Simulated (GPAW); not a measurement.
HgS:

```xyz
2
Lattice="0.0000 2.9259 2.9259 2.9259 0.0000 2.9259 2.9259 2.9259 0.0000" Properties=species:S:1:pos:R:3 pbc="T T T"
Hg    0.0000    0.0000    0.0000
S     4.3888    4.3888    4.3888
```

Measurements of this composition are mostly on another form, of space group No. 152.

* Program: GPAW 26.7.0
* Task: relaxation of cell and atoms
* Functional: revPBE
* Potentials or basis: the program's PAW data sets (release 1.2.1) made for this functional
* Cutoff: 600 eV
* Basis: pw
* k mesh: 8 × 8 × 8
* Occupations: fermi-dirac, width 0.05 eV
* Spin: no spin polarisation

At the start: pressure 6.5 GPa; volume 25.05 Å³/atom.

Task: How do energy, volume and symmetry change on relaxing?

Result: Over 13 steps the energy falls by 53.4 meV/atom and the volume is 27.97 Å³/atom (+11.7 %); space group F-43m (No. 216, to 0.05 Å).

The path:
```csv
step,energy change (eV),largest force (eV/Å),pressure (GPa),volume (Å³)
1,0.0000,0.0000,6.49,50.09
2,-0.0286,0.0000,5.38,50.86
3,-0.0690,0.0000,3.53,52.31
4,-0.0993,0.0000,1.44,54.26
5,-0.1061,0.0000,-0.47,56.49
6,-0.1062,0.0000,-0.46,56.47
7,-0.1063,0.0000,-0.43,56.44
8,-0.1064,0.0000,-0.39,56.39
9,-0.1065,0.0000,-0.34,56.32
10,-0.1066,0.0000,-0.28,56.25
11,-0.1067,0.0000,-0.21,56.16
12,-0.1068,0.0000,-0.14,56.06
13,-0.1068,0.0000,-0.05,55.95
```

Final structure:
```xyz
2
Lattice="0.0000 3.0357 3.0357 3.0357 0.0000 3.0357 3.0357 3.0357 0.0000" Properties=species:S:1:pos:R:3 pbc="T T T"
Hg    0.0000    0.0000    0.0000
S     4.5535    4.5535    4.5535
```

Caveat: the real-space grid changes only in steps as the cell moves; the volume moved by +12 % from the deposited cell, more than functionals usually miss.

The revPBE cell relaxation behind this (2 atoms in its input) took 2.9 min of wall time on one thread of Arm Neoverse V1. The host was shared with other jobs, which can slow a run.
